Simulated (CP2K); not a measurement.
# PtRh under changes of volume

One of the cells (14.557 Å³/atom); the others are scaled copies at fixed shape and fractional positions:

```
CELL_PARAMETERS angstrom
4.74765 0.00000 0.00000
3.95669 2.62390 0.00000
3.95669 1.19273 2.33714
ATOMIC_POSITIONS crystal
Pt 0.00000 0.00000 0.00000
Rh 0.50000 0.50000 0.50000
```

The cell comes from a database or a generator and needn't be the stable form of this composition.

```yaml
Program: CP2K 2026.2
Functional: PBE
Potentials_or_basis: POTENTIAL_UZH Pt GTH-PBE-q18, Rh GTH-PBE-q17; TZVP-MOLOPT-PBE-GTH basis
Density_cutoff: 6123 eV
k_mesh: 11 × 11 × 11
Occupations: fermi-dirac, width 0.05 eV
Spin: no spin polarisation
```

```csv
volume (Å³/atom),energy over the lowest point (meV/atom),pressure (GPa)
13.684,93.69,27.3
13.975,?,?
14.266,22.98,12.5
14.557,6.24,6.4
14.848,0.00,0.9
15.140,3.03,-3.9
15.431,14.24,-8.1
```

**Question.** What does the run at 13.975 Å³/atom give?

**Answer.** Energy over the lowest point 51.61 meV/atom; pressure 19.5 GPa.

Worked out: A Birch-Murnaghan fit of order 3 (a polynomial in V^(-2/3)) to the other rows has its minimum at 14.89 Å³/atom with B0 = V·E''(V) = 256 GPa and B' = 5.4 at fixed shape and positions, which overstates the stiffness. It gives 51.60 meV/atom at 13.975 Å³/atom, against the run's 51.61, and -dE/dV = 19.3 GPa, against 19.5.

Energies are extrapolated to zero smearing.

Caveats: the basis of atomic orbitals isn't converged, which shifts pressures, moduli and gaps.

Time and hardware: 7 timed runs behind this (PBE single point; inputs of 2 atoms) took 4.3 to 6.8 min of wall time each (median 6.1 min), on one thread of Intel Xeon Platinum 8488C (Sapphire Rapids). Launch command: `OMP_NUM_THREADS=1 cp2k.psmp -i ptrh_eos.inp -o ptrh_eos.out`. The hosts were shared with other jobs, which can slow a run.
